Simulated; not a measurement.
Polymorphs of NbPd2

The calculation used DFT PBE, scalar-relativistic, plane waves, PAW. All cells share a 420 eV cutoff and Γ-centred k meshes spaced at most 0.3 Å⁻¹ (0.19 for metals, 2π included).

These are static lattice energies at zero pressure. The comparison covers the computed candidates alone. For metals, differences of a few meV/atom aren't resolved. No run is spin-polarised.

| # | started from | space group | atoms | V (Å³/atom) | ΔE (meV/atom) | gap on mesh (eV) |
| --- | --- | --- | --- | --- | --- | --- |
| 1 | database cell | Immm (No. 71) | 3 | 15.9 | 0 | 0.00 |
| 2 | fluorite type | Fm-3m (No. 225) | 3 | 19.1 | 607 | 0.00 |

The lowest structure: Space group Immm (No. 71), orthorhombic, a = 2.851 Å, b = 3.950 Å, c = 8.468 Å. Nb is coordinated by 10 Pd at 2.81–2.83 Å and 2 Nb at 2.85 Å; Pd is coordinated by 7 Pd at 2.81–2.85 Å and 5 Nb at 2.81–2.83 Å. Its energy against the elements is -0.43 eV/atom. Energies over the elements count from the lowest elemental structures computed at the same level, with no empirical corrections.

```
Nb Pd
1.0
    -1.42534    1.97494    4.23385
     1.42534   -1.97494    4.23385
     1.42534    1.97494   -4.23385
Nb Pd
1 2
Cartesian
  0.0000 0.0000 0.0000
  0.0000 0.0000 5.6387
  0.0000 0.0000 2.8290
```

The second: Space group Fm-3m (No. 225), cubic, a = 6.122 Å. Around Nb lie 8 Pd at 2.65 Å; Pd has 4 Nb at 2.65 Å and 6 Pd at 3.06 Å.

Timing: 7 of the runs behind this took 4.3 s to 7.8 min of wall time each (median 5.4 s), on 1 to 4 threads of Arm Neoverse V2 or Intel Xeon Platinum 8488C (Sapphire Rapids), where recorded. Launch command of the longest: `dft run input.yaml --threads 1 --pin off --max-ram 1331MiB --backend cpu --events-out ev --progress --plain --runs-dir out`. Some hosts were shared with other jobs. The program was a development build.
